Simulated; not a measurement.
# SrPd3O4: do the settings matter for the field gradients?

Cell: a computed structure from the Materials Project (it need not be an observed phase), atoms as given.

Space group Pm-3n (No. 223); a = 5.8497 Å.

| site | Wyckoff | site symmetry | x | y | z |
| --- | --- | --- | --- | --- | --- |
| Sr | 2a | m-3. | 0.5000 | 0.5000 | 0.5000 |
| Pd | 6c | -4m.2 | 0.7500 | 0.0000 | 0.5000 |
| O | 8e | .32 | 0.7500 | 0.2500 | 0.2500 |

One atom of each set is listed.

Reference run. Computed with an electronic-structure code: DFT, PBE, plane waves and PAW (field gradients read without the response of the frozen cores, which leaves them typically 4 to 6 % off), scalar-relativistic, 420 eV cutoff, Γ-centred 6×6×6 k-points, Fermi–Dirac smearing 0.05 eV.

Q: The input is changed as follows: `scf.occupations.width`: 0.05 → not typed; `scf.occupations.method`: fermi_dirac → tetrahedron_uncorrected; `kpoints.mp_grid.shift`: not typed → [0.5, 0.5, 0.5]. What happens to V_zz (10²¹ V/m²) and η?

A: 

```json
{"site": "Pd", "V_zz reference": "-7.07", "η reference": "0.00", "V_zz changed": "-7.23", "η changed": "0.00"}
{"site": "O", "V_zz reference": "-14.49", "η reference": "0.00", "V_zz changed": "-14.49", "η changed": "0.00"}
```

The largest change of V_zz is on Pd, from -7.07 to -7.23. In per cent, |V_zz| changes by +2 on Pd, 0 on O (all sites that start above 2). Sites without a gradient aren't listed. SCF iterations: 8 and 8. New warnings: band table not solved further.

On the reference run: With no gap above 0.1 eV, as in a metal, the gradients can converge slowly in k. Without spin–orbit coupling (the program notes it for Pd) the gradients can shift by some per cent, and by up to a factor of two, as the program warns. Semilocal functionals make gaps too small and can close them, so the real compound need not be a metal.

Timing: of two timed runs behind this (inputs of 16 atoms), the shorter needed 9.8 s of wall time and the longer 26 s, on one thread of Intel Xeon Platinum 8375C (Ice Lake). Launch command: `dft run input.yaml --threads 1 --pin off --max-ram 3072MiB --backend cpu --events-out ev --progress --plain --runs-dir out`. The hosts were shared with other jobs. The program was a development build.
